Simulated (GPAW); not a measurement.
# Os (P6_3/mmc) in GPAW: notebook

Aim: see how the results for Os move with the level of theory and the settings. Levels: BLYP+D4, PBE. Tasks: relaxation of cell and atoms, single point.

Program: GPAW 26.7.0. These are calculated values, not measurements. Logs are shortened: lines on timing, memory, paths and dates and some standing lists are left out, and cuts for length are marked. The log counts tension as positive stress, the text compression.

## 1. The crystal as given

The structure is hexagonal, space group P6_3/mmc (No. 194). The conventional cell has a = 2.734 Å, b = 2.734 Å, c = 4.320 Å, α = 90.00°, β = 90.00°, γ = 120.00°. Os (site symmetry -6m2) is surrounded by 12 Os at 2.68 to 2.73 Å.

## 2. Relaxation of cell and atoms, BLYP+D4

Input file run.py:

```python
from ase.calculators.mixing import SumCalculator
from ase.filters import FrechetCellFilter
from ase.io import read, write
from ase.optimize import FIRE
from dftd4.ase import DFTD4
from gpaw import GPAW, PW, setup_paths

setup_paths.insert(0, '.')

atoms = read('Os.xyz')

calc = GPAW(mode=PW(600),
            xc='BLYP',
            kpts={'size': (11, 11, 6), 'gamma': True},
            occupations={'name': 'fermi-dirac', 'width': 0.05},
            nbands=27,
            convergence={'density': 1e-05, 'forces': 0.0001},
            eigensolver='davidson',
            maxiter=150,
            txt='gpaw.txt')
atoms.calc = SumCalculator([calc, DFTD4(method='blyp')])
opt = FIRE(FrechetCellFilter(atoms), trajectory='relax.traj', logfile='-')
done = opt.run(fmax=0.02, steps=60)
calc.write('gs.gpw')
write('result.traj', atoms)
print('Converged:', done)
print('Cell:', atoms.cell.cellpar().round(4))
print('Volume:', round(atoms.get_volume(), 4))
print(atoms.get_scaled_positions().round(5))
```

Input file Os.xyz:

```xyz
2
Lattice="2.7341000000 0.0000000000 0.0000000000 -1.3670500000 2.3678000565 0.0000000000 0.0000000000 0.0000000000 4.3197000000" Properties=species:S:1:pos:R:3 pbc="T T T"
Os     1.3670500001      0.7892666854      3.2397750000
Os    -0.0000000001      1.5785333711      1.0799250000
```

Potentials or basis: PAW data sets generated in the run's folder for this functional, pw.

Run with:

```bash
gpaw-setup -f BLYP Os
OMP_NUM_THREADS=1 python run.py
```

gpaw.txt:

```text
__  _  _
 | _ |_)|_||  |
 |__||  | ||/\| - 26.7.0

Input parameters:
  mode=PW(ecut=600.0),
  convergence={'density': 1e-05, 'forces': 0.0001},
  eigensolver=Davidson(niter=2),
  kpts=MonkhorstPack(size=(11, 11, 6), gamma=True),
  maxiter=150,
  nbands=27,
  occupations=Occupations(name='fermi-dirac', width=0.05),
  xc=XC(name='BLYP')

Diagonalizing LCAO Hamiltonian
Converting LCAO to pw mode

          Os

        Os

Atoms  # Å, Bohr magnetons
|   | symbol |         x |        y |        z |    initial magnetic moments |
|---|--------|-----------|----------|----------|-----------------------------|
| 0 |     Os |  1.367050 | 0.789267 | 3.239775 | ( 0.0000,  0.0000,  0.0000) |
| 1 |     Os | -0.000000 | 1.578533 | 1.079925 | ( 0.0000,  0.0000,  0.0000) |

Unit cell  # Å
| periodic |         x |        y |        z |  lengths |     angles |
|----------|-----------|----------|----------|----------|------------|
|      yes |  2.734100 | 0.000000 | 0.000000 | 2.734100 |  90.000000 |
|      yes | -1.367050 | 2.367800 | 0.000000 | 2.734100 |  90.000000 |
|      yes |  0.000000 | 0.000000 | 4.319700 | 4.319700 | 120.000000 |

Number of symmetries: 12
Symmetry operations  # r_c * U_cc + t_c -> r_c
|    | kind |            matrix            |
|----|------|------------------------------|
|  0 |  σ   |  1, 1, 0,  0,-1, 0,  0, 0, 1 |
|  1 |  S6  |  1, 1, 0, -1, 0, 0,  0, 0,-1 |
|  2 |  E   |  1, 0, 0,  0, 1, 0,  0, 0, 1 |
|  3 |  C2  |  1, 0, 0, -1,-1, 0,  0, 0,-1 |
|  4 |  C2  |  0, 1, 0,  1, 0, 0,  0, 0,-1 |
|  5 |  C3  |  0, 1, 0, -1,-1, 0,  0, 0, 1 |
|  6 |  S6  |  0,-1, 0,  1, 1, 0,  0, 0,-1 |
|  7 |  σ   |  0,-1, 0, -1, 0, 0,  0, 0, 1 |
[... 103 lines left out ...]
xc functional:
  name: BLYP with 2 nearest neighbor stencil

convergence criteria:
- Maximum integral of absolute [dens]ity change: 1e-05 electrons / valence electron
- Maximum change in the atomic [forces] across last 2 cycles: 0.0001 eV/Ang OR
Maximum error relative to the maximum force is below inf
- Maximum [total energy] change in last 3 cyles: 0.0005 eV / valence electron
- Maximum integral of absolute [eigenst]ate change: 4e-08 eV^2 / valence electron
maximum number of iterations: 150

SCF iterations
|iter     | |      energy | eigst |  dens |force |
|---------|-|-------------|-------|-------|------|
|iter:   1| |  -19.290882 | +0.11 |       |      |
|iter:   2| |  -19.258700 | -1.23 | -1.37 |      |
|iter:   3| |  -19.013960 | -1.84 | -1.39 |      |
|iter:   4| |  -18.989449 | -2.76 | -1.94 |      |
|iter:   5| |  -18.994514 | -2.62 | -2.29 |      |
|iter:   6| |  -18.994817c| -3.36 | -3.20 |      |
|iter:   7| |  -18.994880c| -4.12 | -3.67 |      |
|iter:   8| |  -18.994883c| -4.85 | -3.92 |      |
|iter:   9| |  -18.994884c| -5.97 | -4.24 |      |
|iter:  10| |  -18.994884c| -6.60 | -4.78 |      |
|iter:  11| |  -18.994884c| -7.88c| -5.26c|      |
|iter:  12| |  -18.994884c| -8.50c| -5.75c|-4.83c|

Converged in 12 steps
Energy contributions relative to reference atoms: (reference = -937900.949547)

Energy contributions:
  Kinetic:          29.538004
  Coulomb:         -29.177451
  Zero:             -0.403476
  External:          0.000000
  Xc:              -18.944997
  Entropy:          -0.013927
  Spinorbit:         0.000000
  ----------------------------
  Free energy:     -19.001848
  Extrapolated:    -18.994884
[... 181 lines left out ...]
convergence criteria:
- Maximum integral of absolute [dens]ity change: 1e-05 electrons / valence electron
- Maximum change in the atomic [forces] across last 2 cycles: 0.0001 eV/Ang OR
Maximum error relative to the maximum force is below inf
- Maximum [total energy] change in last 3 cyles: 0.0005 eV / valence electron
- Maximum integral of absolute [eigenst]ate change: 4e-08 eV^2 / valence electron
maximum number of iterations: 150

SCF iterations
|iter     | |      energy | eigst |  dens |force |
|---------|-|-------------|-------|-------|------|
|iter:   1| |  -19.026864 |       |       |      |
|iter:   2| |  -19.026231 | -4.21 | -2.33 |      |
|iter:   3| |  -19.023463c| -3.97 | -2.37 |      |
|iter:   4| |  -19.023540c| -5.10 | -3.25 |      |
|iter:   5| |  -19.023666c| -4.72 | -3.42 |      |
|iter:   6| |  -19.023667c| -6.00 | -4.70 |      |
|iter:   7| |  -19.023668c| -6.72 | -4.79 |      |
|iter:   8| |  -19.023668c| -7.99c| -5.20c|      |
|iter:   9| |  -19.023668c| -8.80c| -5.86c|-3.61 |
|iter:  10| |  -19.023668c| -9.38c| -6.11c|-4.70c|

Converged in 10 steps
Energy contributions relative to reference atoms: (reference = -937900.949547)

Energy contributions:
  Kinetic:          26.567566
  Coulomb:         -26.615727
  Zero:             -0.397306
  External:          0.000000
  Xc:              -18.571154
  Entropy:          -0.014093
  Spinorbit:         0.000000
  ----------------------------
  Free energy:     -19.030714
  Extrapolated:    -19.023668

dipole moment: (-0.000001, -0.000001, -0.000002)  # |e|*Ang
[... 179 lines left out ...]
convergence criteria:
- Maximum integral of absolute [dens]ity change: 1e-05 electrons / valence electron
- Maximum change in the atomic [forces] across last 2 cycles: 0.0001 eV/Ang OR
Maximum error relative to the maximum force is below inf
- Maximum [total energy] change in last 3 cyles: 0.0005 eV / valence electron
- Maximum integral of absolute [eigenst]ate change: 4e-08 eV^2 / valence electron
maximum number of iterations: 150

SCF iterations
|iter     | |      energy | eigst |  dens |force |
|---------|-|-------------|-------|-------|------|
|iter:   1| |  -19.063824 |       |       |      |
|iter:   2| |  -19.062407 | -3.90 | -2.16 |      |
|iter:   3| |  -19.056228c| -3.63 | -2.20 |      |
|iter:   4| |  -19.056402c| -4.78 | -3.08 |      |
|iter:   5| |  -19.056666c| -4.39 | -3.25 |      |
|iter:   6| |  -19.056668c| -5.66 | -4.54 |      |
|iter:   7| |  -19.056668c| -6.39 | -4.63 |      |
|iter:   8| |  -19.056668c| -7.61c| -5.05c|      |
|iter:   9| |  -19.056668c| -8.40c| -5.70c|-3.36 |
|iter:  10| |  -19.056668c| -9.00c| -5.96c|-4.74c|

Converged in 10 steps
Energy contributions relative to reference atoms: (reference = -937900.949547)

Energy contributions:
  Kinetic:          22.343610
  Coulomb:         -22.970197
  Zero:             -0.388732
  External:          0.000000
  Xc:              -18.034178
  Entropy:          -0.014340
  Spinorbit:         0.000000
  ----------------------------
  Free energy:     -19.063838
  Extrapolated:    -19.056668

dipole moment: (-0.000001, -0.000001, -0.000002)  # |e|*Ang
[... 26 lines left out ...]
No gap
No difference between direct/indirect transitions

Stress tensor  # eV/Ang^3
|         x |         y |         z |
|-----------|-----------|-----------|
| -0.080070 |  0.000000 |  0.000000 |
|  0.000000 | -0.080070 |  0.000000 |
|  0.000000 |  0.000000 | -0.076690 |

Forces  # eV/Ang
|        x |       y |        z |
|----------|---------|----------|
|  0.00000 | 0.00000 |  0.00001 |  # Os   0
| -0.00000 | 0.00000 | -0.00001 |  # Os   1

Interpolating wave functions to new cell

          Os

        Os

Atoms  # Å, Bohr magnetons
|   | symbol |         x |        y |        z |    initial magnetic moments |
|---|--------|-----------|----------|----------|-----------------------------|
| 0 |     Os |  1.376444 | 0.794690 | 3.260355 | ( 0.0000,  0.0000,  0.0000) |
| 1 |     Os | -0.000000 | 1.589381 | 1.086784 | ( 0.0000,  0.0000,  0.0000) |

Unit cell  # Å
| periodic |         x |        y |        z |  lengths |     angles |
|----------|-----------|----------|----------|----------|------------|
|      yes |  2.752888 | 0.000000 | 0.000000 | 2.752888 |  90.000000 |
|      yes | -1.376444 | 2.384071 | 0.000000 | 2.752888 |  90.000000 |
|      yes |  0.000000 | 0.000000 | 4.347140 | 4.347140 | 120.000000 |
[... 626 lines left out ...]
          Os

        Os

Atoms  # Å, Bohr magnetons
|   | symbol |         x |        y |        z |    initial magnetic moments |
|---|--------|-----------|----------|----------|-----------------------------|
| 0 |     Os |  1.374644 | 0.793651 | 3.254405 | ( 0.0000,  0.0000,  0.0000) |
| 1 |     Os | -0.000000 | 1.587302 | 1.084800 | ( 0.0000,  0.0000,  0.0000) |

Unit cell  # Å
| periodic |         x |         y |        z |  lengths |     angles |
|----------|-----------|-----------|----------|----------|------------|
|      yes |  2.749288 | -0.000000 | 0.000000 | 2.749288 |  90.000000 |
|      yes | -1.374644 |  2.380954 | 0.000000 | 2.749288 |  90.000000 |
|      yes |  0.000000 |  0.000000 | 4.339205 | 4.339205 | 120.000000 |

Number of symmetries: 12
Symmetry operations  # r_c * U_cc + t_c -> r_c
|    | kind |            matrix            |
|----|------|------------------------------|
|  0 |  σ   |  1, 1, 0,  0,-1, 0,  0, 0, 1 |
|  1 |  S6  |  1, 1, 0, -1, 0, 0,  0, 0,-1 |
|  2 |  E   |  1, 0, 0,  0, 1, 0,  0, 0, 1 |
|  3 |  C2  |  1, 0, 0, -1,-1, 0,  0, 0,-1 |
|  4 |  C2  |  0, 1, 0,  1, 0, 0,  0, 0,-1 |
|  5 |  C3  |  0, 1, 0, -1,-1, 0,  0, 0, 1 |
|  6 |  S6  |  0,-1, 0,  1, 1, 0,  0, 0,-1 |
|  7 |  σ   |  0,-1, 0, -1, 0, 0,  0, 0, 1 |
|  8 |  σ   | -1, 0, 0,  1, 1, 0,  0, 0, 1 |
|  9 |  i   | -1, 0, 0,  0,-1, 0,  0, 0,-1 |
| 10 |  C3  | -1,-1, 0,  1, 0, 0,  0, 0, 1 |
| 11 |  C2  | -1,-1, 0,  0, 1, 0,  0, 0,-1 |
[... 102 lines left out ...]
convergence criteria:
- Maximum integral of absolute [dens]ity change: 1e-05 electrons / valence electron
- Maximum change in the atomic [forces] across last 2 cycles: 0.0001 eV/Ang OR
Maximum error relative to the maximum force is below inf
- Maximum [total energy] change in last 3 cyles: 0.0005 eV / valence electron
- Maximum integral of absolute [eigenst]ate change: 4e-08 eV^2 / valence electron
maximum number of iterations: 150

SCF iterations
|iter     | |      energy | eigst |  dens |force |
|---------|-|-------------|-------|-------|------|
|iter:   1| |  -19.044570 |       |       |      |
|iter:   2| |  -19.044539 | -5.56 | -3.01 |      |
|iter:   3| |  -19.044381c| -5.31 | -3.05 |      |
|iter:   4| |  -19.044386c| -6.46 | -3.87 |      |
|iter:   5| |  -19.044390c| -6.09 | -4.08 |      |
|iter:   6| |  -19.044390c| -7.32 | -5.43c|      |
|iter:   7| |  -19.044389c| -8.07c| -5.45c|      |
|iter:   8| |  -19.044389c| -9.20c| -5.84c|-4.04c|

Converged in 8 steps
Energy contributions relative to reference atoms: (reference = -937900.949547)

Energy contributions:
  Kinetic:          24.082978
  Coulomb:         -24.472577
  Zero:             -0.392351
  External:          0.000000
  Xc:              -18.255332
  Entropy:          -0.014215
  Spinorbit:         0.000000
  ----------------------------
  Free energy:     -19.051497
  Extrapolated:    -19.044389

dipole moment: (-0.000001, -0.000001, -0.000002)  # |e|*Ang
[... 29 lines left out ...]
Stress tensor  # eV/Ang^3
|         x |         y |         z |
|-----------|-----------|-----------|
| -0.092199 | -0.000000 |  0.000000 |
| -0.000000 | -0.092199 | -0.000000 |
|  0.000000 | -0.000000 | -0.091666 |

Forces  # eV/Ang
|        x |        y |        z |
|----------|----------|----------|
|  0.00000 | -0.00000 | -0.00007 |  # Os   0
| -0.00000 |  0.00000 |  0.00007 |  # Os   1

# Writing to gs.gpw (mode='')
```

It took 3 min on 1 thread of Arm Neoverse V1, shared host; peak memory 0.31 GiB.

Results:

```yaml
Free_energy: -21.6857 eV
Relaxed_volume: 14.20 Å³/atom
Relaxed_cell: a = 2.749 Å, b = 2.749 Å, c = 4.339 Å, α = 90.00°, β = 90.00°, γ = 120.00°
Space_group_after_relaxing_to_0.05_Å: P6_3/mmc (No. 194)
Energy_gained_by_relaxing: 4.4 meV/atom
Ionic_steps: 7
Pressure_after_relaxing: 0.1 GPa
Band_gap_on_the_k_mesh: none (metal or under the smearing width)
Dispersion_energy_per_atom: -1.317 eV
```

Stress tensor (GPa, compression positive):
```
0.15 0.00 0.00
0.00 0.15 0.00
0.00 0.00 0.02
```

The path:
```csv
step,energy change (eV),largest force (eV/Å),pressure (GPa),volume (Å³)
1,0.0000,0.0000,6.40,27.96
2,-0.0069,0.0000,2.95,28.20
3,-0.0080,0.0000,-1.85,28.55
4,-0.0082,0.0000,-1.62,28.53
5,-0.0085,0.0000,-1.17,28.50
6,-0.0088,0.0000,-0.57,28.45
7,-0.0088,0.0001,0.11,28.40
```

Final structure:
```
Os
1.0
     2.74929    0.00000    0.00000
    -1.37464    2.38095    0.00000
     0.00000    0.00000    4.33921
Os
2
Direct
  0.66667 0.33333 0.75000
  0.33333 0.66667 0.25000
```

Caveat: the real-space grid changes only in steps as the cell moves; pairwise dispersion overbinds metals, which lowers pressure and volume. Zero-point motion and thermal expansion aren't in these numbers.

(Continued in part 2 of 2.)
